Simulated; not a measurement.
## Notes on NaSr4B3N6

```
B N Na Sr
1.0
    -3.77111    3.77111    3.77111
     3.77111   -3.77111    3.77111
     3.77111    3.77111   -3.77111
B N Na Sr
3 6 1 4
Direct
  0.00000 0.50000 0.50000
  0.50000 0.00000 0.50000
  0.50000 0.50000 0.00000
  0.00000 0.32500 0.32500
  0.32500 0.00000 0.32500
  0.00000 0.67500 0.67500
  0.67500 0.00000 0.67500
  0.32500 0.32500 0.00000
  0.67500 0.67500 0.00000
  0.00000 0.00000 0.00000
  0.50000 0.50000 0.50000
  0.50000 0.00000 0.00000
  0.00000 0.00000 0.50000
  0.00000 0.50000 0.00000
```

Single point with PBE, no spin polarisation. Cutoff 420 eV, PAW datasets, 5×5×5 Γ-centred k mesh, fermi-dirac filling (width 0.1 eV).

(1) Is it stable against the elements?

(2) Where is the largest force?

(3) Metal or insulator? Give the gap.

(4) What does the stress say?

Origin: a database entry at a rescaled volume. Caveats: atoms or cell far from equilibrium.

Results:

(1) -1.04 eV an atom against the elements' usual phases (free molecules for gases, crystals otherwise, with no correction for O₂ or N₂), so it is bound against them; other compounds may still compete. Relaxing would lower it.

(2) The largest is on N4 (and as large on other atoms): 1.60 eV/Å, components (-1.60, 0.00, 0.00). It makes 180° with the line to a nearest neighbour, B1 at 1.32 Å, pointing away from it.

(3) The gap is 2.06 eV, indirect (the least direct gap found is 2.88 eV). A semilocal functional usually gives too small a gap.

(4) The pressure is 3.5 GPa (compression positive), so with the atoms held at these fractions the cell would first expand; the forces are large, so a full relaxation may end otherwise.

Timing: the run behind this (14 atoms in its input) needed 2.3 min (wall time) on one thread (processor not recorded). The command was `dft run input.yaml --threads 1 --pin off --max-ram 2560MiB --backend cpu --events-out ev --progress --plain --runs-dir out`. The program was a development build.
